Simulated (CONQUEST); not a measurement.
The system is TiSe2.

```
CELL_PARAMETERS angstrom
3.53600 0.00000 0.00000
0.00000 6.00400 0.00000
0.00000 0.00000 6.12453
ATOMIC_POSITIONS crystal
Se 0.00000 0.74480 0.33333
Se 0.50000 0.74480 0.83333
Se 0.00000 0.25520 0.66667
Se 0.50000 0.25520 0.16667
Ti 0.00000 0.00000 0.00000
Ti 0.50000 0.00000 0.50000
```

Base run:

```yaml
Program: CONQUEST 1.3
Functional: PBE
Potentials_or_basis: PseudoDojo NC PBE, SZ, grid cutoff 150 Ha
k_mesh: 6 × 4 × 4
Occupations: fermi-dirac, width 0.05 eV
Spin: no spin polarisation
```

Its results: band gap on the k mesh none (metal or under the smearing width); pressure 5.5 GPa; largest force 0.553 eV/Å.

Question: The run is repeated on the same cell with these changes: potentials or basis from PseudoDojo NC PBE, SZ, grid cutoff 150 Ha to PseudoDojo NC PBE, SZP, grid cutoff 150 Ha. What comes out?

Answer: Band gap on the k mesh none (metal or under the smearing width); pressure 2.8 GPa; largest force 0.374 eV/Å.

Caveats: the atomic basis is small; this functional lacks dispersion, which binds the layers, so the pressure and a relaxed spacing across them are unreliable; the basis of atomic orbitals isn't converged, which shifts pressures, moduli and gaps.

Of two timed runs behind this (PBE single point), the shorter took 27 s of wall time and the longer 2.1 min, on one thread of AMD EPYC 7R43 (Zen 3) or Intel Xeon 6975P-C (Granite Rapids). Launch command of the longer: `OMP_NUM_THREADS=1 Conquest`. The hosts were shared with other jobs, which can slow a run.
